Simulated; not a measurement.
Space group P-3m1 (No. 164). a = 3.530 Å, b = 3.530 Å, c = 6.055 Å, α = 90.00°, β = 90.00°, γ = 120.00°
```
atom site symmetry x y z
  Ca    1b      -3m.  0.0000  0.0000  0.5000
  Mg    2d       3m.  0.3333  0.6667  0.8598
   N    2d       3m.  0.3333  0.6667  0.2330
```

Equation of state of this CaMg$_{2}$N$_{2}$ structure (not necessarily the ground state), with shape and atoms relaxed at each volume where symmetry leaves them free. The calculation used DFT r2SCAN, scalar-relativistic, plane waves, PAW.

Settings: cutoff 500 eV, Γ-centred mesh 9×9×4 on the computed 5-atom cell, Gaussian smearing of 0.02 eV; no spin polarisation.

```tsv
V (Å³/atom)	E − E(largest V) (meV/atom)	P (GPa)	gap on mesh (eV)
12.285	3.37	7.74	3.03
12.677	-10.34	3.58	2.97
13.069	-14.61	0.01	2.77
13.461	-10.79	-3.06	2.58
13.853	0.00	-5.69	2.40
```

Question: Fit a third-order Birch–Murnaghan equation to E(V).

Answer: V0 = 13.07 Å³/atom, B0 = 110 GPa, B0' = 4.1.

Cost: 5 runs of about 5.3 core-minutes in all, on Arm Neoverse N1 (shared hosts).